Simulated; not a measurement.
The system is TiTeSe.

```
CELL_PARAMETERS angstrom
3.68513 0.00000 0.00000
-1.84256 3.19141 0.00000
0.00000 0.00000 6.63475
ATOMIC_POSITIONS crystal
Te 0.66667 0.33333 0.25167
Se 0.33333 0.66667 0.76962
Ti 0.00000 0.00000 0.97872
```

The cell comes from a database or a generator and needn't be the stable form of this composition.

Below is the output of the program for this cell. Logs are shortened: lines on timing, memory, paths and dates and some standing lists are left out, and cuts for length are marked.

```text
Warning: RAYON_NUM_THREADS=2 ignored (pool sized by the plan → 2); use --threads N
LAPW: plane waves up to 8.075 Å⁻¹, error target 2.0e-3 eV per atom; small_component_spin mean_spin; Ti in spheres of 1.273 Å, 12 of its electrons in bands, Dirac shells []; Se in spheres of 1.266 Å, 24 of its electrons in bands, Dirac shells []; Te in spheres of 1.359 Å, 24 of its electrons in bands, Dirac shells [] (how accurate: hamiltonian.pseudopotentials.lapw.basis_error, Limitations)
Engine: dft, aarch64-unknown-linux-gnu
Pseudopotentials: kind: all_electron
Pseudopotential: Te, LAPW, valence charge 24, lapw/all_electron/scalar/gaussian/Te, Koelling and Harmon's equation, gaussian nucleus
Pseudopotential: Se, LAPW, valence charge 24, lapw/all_electron/scalar/gaussian/Se, Koelling and Harmon's equation, gaussian nucleus
Pseudopotential: Ti, LAPW, valence charge 12, lapw/all_electron/scalar/gaussian/Ti, Koelling and Harmon's equation, gaussian nucleus
Functional definition: PBEsol
  exchange = pbesol_x
  correlation = pbesol_c
Crystal: 3 atoms, lattice volume = 78.030 Å³
Basis set: ecut = 248.42030080678597 eV, 701 PW (Γ), exchange–correlation at level 2
Bands: 36, of which v1, the nominal top of the filled ones, is band 30 counted from 1 (29 counted from 0)
Symmetry: 6 space group operations
Space group: P3m1 (ITA 156), of the structure as read, at distance tolerance 4.3e-5 Å
k-points: 10 of 50 (time reversal used)
Non-local potential: Te, projectors of the file, none
Non-local potential: Se, projectors of the file, none
Non-local potential: Ti, projectors of the file, none
[... 15 lines left out ...]
SCF iter   9: F=-274097.059899 eV  HF=-274097.059899 eV  |F-HF|=1.75e-8  |Δ(HF+E_count)|=   6.10e-8  Δρ=3.92e-6  dr2=1.47e-8  ethr=4.59e-10  ⟨swp⟩=2.9  Hψ=1068  notcnv=0
SCF 1 converged in 9 iterations: F = -274097.059899 eV  dr2 = 1.47e-8
SCF converged after 9 iterations
Free energy (F): -274097.059899 eV
Harris-Foulkes:  -274097.059899 eV  (|F-HF|=1.75e-8)
Internal energy: -274097.054433 eV  (E = F + TS)
E sigma→0 (E₀):  -274097.057166 eV
Entropy (-TS):   -0.005466 eV (-1.822 meV/atom)
Fermi energy:    10.030218 eV
--- Per-component energies (eV) ---
  E_band       = -2899.753327
  E_kinetic    = 286224.650113
  E_xc         = -8183.276184
  E_electrostatic = -552138.428363  (all electrons and nuclei)
  E_smearing   = -0.005466  (= −TS)
  E_closure    = 0.000000  (closes the sum)
  E_atoms      = -274079.754896  (free atoms, spherical and without spin; not in F)
  Σ components = -274097.059899   (vs F -274097.059899, Δ=0.00e0)
  Basis errors (estimates in eV, not in F): energy 8.3e-4 per atom: plane waves 7.4e-4 (4.3e-4 summed), levels above the bands 7.8e-78, relativity 5.1e-8, radial functions 9.2e-5, core shells 9.7e-7; eigenvalues (radial functions only) 2.3e-6; not estimated: angular momenta, meshes, grids; target (lapw.basis_error) 2.0e-3; muffin-tin radii Ti 1.273 Å, Se 1.266 Å, Te 1.359 Å
--- Forces (eV/Å), atoms counted from 1 ---
  atom   1  Te     0.00000000     0.00000000     0.01629753
  atom   2  Se    -0.00000000     0.00000000     0.12341269
  atom   3  Ti    -0.00000000    -0.00000000    -0.13974083
  max |Σ_I F_I| component: 3.06e-5 eV/Å
--- Stress (GPa, compression-positive) ---
       -3.294635       0.000000       0.000000
        0.000000      -3.294635      -0.000000
        0.000000      -0.000000      -1.312379
  P = ⅓ Tr σ = -2.6339 GPa (-26.339 kbar)
--- Band table (eV; the first three rows and the last of 10) ---
  k-point 0: bands = ["-197.3446", "-148.7396", "-137.0116", "-137.0085", "-137.0085", "-98.8624", "-98.8624", "-98.8064", "-47.3388", "-37.4513", "-37.4513", "-37.4449", "-37.4430", "-37.4430", "-26.3246", "-26.3246", "-26.2781", "-26.2781", "-26.2598", "-23.6772", "-23.6772", "-23.6723", "-3.4266", "-1.4901", "5.0350", "7.6808", "7.6808", "9.5384", "10.3705", "10.3705", "10.8561", "10.9323", "10.9323", "13.3679", "13.3679", "14.5352"]
  k-point 1: bands = ["-197.3446", "-148.7396", "-137.0116", "-137.0085", "-137.0085", "-98.8624", "-98.8624", "-98.8064", "-47.3388", "-37.4513", "-37.4513", "-37.4449", "-37.4430", "-37.4430", "-26.3246", "-26.3246", "-26.2781", "-26.2781", "-26.2598", "-23.6772", "-23.6772", "-23.6723", "-3.3412", "-1.6847", "6.1473", "7.6307", "7.6997", "7.6997", "10.3641", "10.3641", "10.8209", "10.8209", "11.1090", "13.5516", "13.5516", "15.3241"]
  k-point 2: bands = ["-197.3446", "-148.7396", "-137.0116", "-137.0085", "-137.0085", "-98.8625", "-98.8624", "-98.8064", "-47.3375", "-37.4512", "-37.4512", "-37.4447", "-37.4430", "-37.4427", "-26.3248", "-26.3203", "-26.2799", "-26.2788", "-26.2577", "-23.6985", "-23.6817", "-23.6661", "-3.1344", "-1.1945", "5.5405", "6.8371", "7.7192", "8.2566", "9.4934", "9.5824", "10.4202", "11.1900", "11.3422", "12.6981", "13.1699", "15.9588"]
  k-point 9: bands = ["-197.3446", "-148.7396", "-137.0116", "-137.0085", "-137.0085", "-98.8625", "-98.8625", "-98.8064", "-47.3346", "-37.4512", "-37.4507", "-37.4443", "-37.4428", "-37.4424", "-26.3219", "-26.3144", "-26.2831", "-26.2808", "-26.2533", "-23.7306", "-23.7036", "-23.6530", "-2.4642", "-0.2153", "5.3558", "5.8526", "6.9338", "7.3311", "8.0600", "8.3034", "10.5766", "11.2152", "11.2434", "12.4608", "13.4390", "15.2576"]
```

Write the input and the command behind it.

Single point with PBEsol, no spin polarisation. The files as run (others can give the same):

input.yaml
```yaml
crystal:
  lattice:
    - [3.6851279116, 0.0, 0.0]
    - [-1.8425639558, 3.1914143876, 0.0]
    - [0.0, 0.0, 6.6347506049]
  atoms:
    - { symbol: Te, position: [0.6666666667, 0.3333333333, 0.25166794] }
    - { symbol: Se, position: [0.3333333333, 0.6666666667, 0.76961768] }
    - { symbol: Ti, position: [0.0, 0.0, 0.97871539] }
kpoints:
  mp_grid: { grid: [5, 5, 2] }
scf:
  occupations: { method: fermi_dirac, width: 0.03 }
hamiltonian:
  xc: pbesol
  pseudopotentials: { kind: all_electron, lapw: { basis_error: 0.002 } }
output:
  forces: true
  stress: true
  eigenvalues: true
```

Potentials or basis: all-electron LAPW, scalar-relativistic.
Launch:
```console
$ dft run input.yaml --threads 2 --pin off --max-ram 8192MiB --backend cpu --events-out ev --progress --plain --runs-dir out
```

Caveat: the k mesh is coarse (spacing up to 0.47 Å⁻¹), so the values aren't converged; the k mesh is thin for a metal, which can move the energy by tens of meV per atom; this functional lacks dispersion, which binds the layers, so the pressure and a relaxed spacing across them are unreliable.

The PBEsol single point behind this (3 atoms in its input) took 6.9 s (wall time) on 2 threads of Arm Neoverse V1, with a peak memory of 0.31 GiB. The host was shared, and the program was a development build.
